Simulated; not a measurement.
Crystal: Fe2O3 (Hematite).

```
Fe O
1.0
     2.51900    1.45435    4.59067
    -2.51900    1.45435    4.59067
     0.00000   -2.90869    4.59067
Fe O
4 6
Direct
  0.35530 0.35530 0.35530
  0.14470 0.14470 0.14470
  0.64470 0.64470 0.64470
  0.85530 0.85530 0.85530
  0.55590 0.25000 0.94410
  0.25000 0.94410 0.55590
  0.94410 0.55590 0.25000
  0.44410 0.75000 0.05590
  0.75000 0.05590 0.44410
  0.05590 0.44410 0.75000
```

```yaml
Program: an electronic-structure code
Task: relaxation of cell and atoms
Functional: PBE
Potentials_or_basis: built-in PAW
Cutoff: "420 eV (not typed: the program's choice for these potentials)"
k_mesh: 7 × 7 × 7
Occupations: fermi-dirac, width 0.05 eV
Spin: collinear spin, ferromagnetic start
Starting_moments: "[3.0, 3.0, 3.0, 3.0, 0.0, 0.0, 0.0, 0.0, 0.0, 0.0] μB"
```

At the start: volume 10.09 Å³/atom.

Task: Where does the relaxation end?

Result: It ends after 13 steps and the volume is 8.75 Å³/atom (-13.3 %); space group R-3c (No. 167, to 0.05 Å); moment 4.00 μB per cell.

Step by step:
| step | energy change (eV) | largest force (eV/Å) | volume (Å³) |
| --- | --- | --- | --- |
| 1 | 0.0000 | 0.8731 | 100.91 |
| 2 | -0.2058 | 0.7377 | 99.91 |
| 3 | -0.4827 | 1.3528 | 90.64 |
| 4 | -0.7636 | 0.2148 | 93.51 |
| 5 | -1.1037 | 0.1933 | 86.60 |
| 6 | -1.1292 | 0.0680 | 87.33 |
| 7 | -1.1317 | 0.0328 | 88.06 |
| 8 | -1.1355 | 0.0186 | 87.59 |
| 9 | -1.1346 | 0.0233 | 87.82 |
| 10 | -1.1354 | 0.0017 | 87.73 |
| 11 | -1.0998 | 0.0015 | 87.73 |
| 12 | -1.1015 | 0.0007 | 87.52 |
| 13 | -1.1005 | 0.0007 | 87.52 |

Final structure:
```cif
data_structure
_symmetry_space_group_name_H-M 'P 1'
_symmetry_Int_Tables_number 1
_cell_length_a 5.2225
_cell_length_b 5.2225
_cell_length_c 5.2225
_cell_angle_alpha 54.380
_cell_angle_beta 54.380
_cell_angle_gamma 54.380
_cell_volume 87.52
loop_
_atom_site_label
_atom_site_type_symbol
_atom_site_fract_x
_atom_site_fract_y
_atom_site_fract_z
_atom_site_occupancy
Fe1 Fe 0.34550 0.34550 0.34550 1
Fe2 Fe 0.15450 0.15450 0.15450 1
Fe3 Fe 0.65450 0.65450 0.65450 1
Fe4 Fe 0.84550 0.84550 0.84550 1
O1 O 0.56312 0.25000 0.93688 1
O2 O 0.25000 0.93688 0.56312 1
O3 O 0.93688 0.56312 0.25000 1
O4 O 0.43688 0.75000 0.06312 1
O5 O 0.75000 0.06312 0.43688 1
O6 O 0.06312 0.43688 0.75000 1
```

Caveat: the plane-wave basis is chosen anew once the cell has moved, so the energies of steps on either side of that aren't comparable; the pressure holds a Pulay correction of +0.9 GPa for the finite cutoff; only a ferromagnetic start was run, and an antiferromagnetic order may lie lower in energy.

Run time: the PBE cell relaxation behind this (10 atoms in its input) took 3.5 min (wall time) on 4 threads of Arm Neoverse V1, with a peak memory of 0.81 GiB. Command: `dft run input.yaml --threads 4 --pin off --max-ram 11264MiB --backend cpu --events-out ev --progress --plain --runs-dir out`. The host was shared, so the time is rough. The program was a development build.
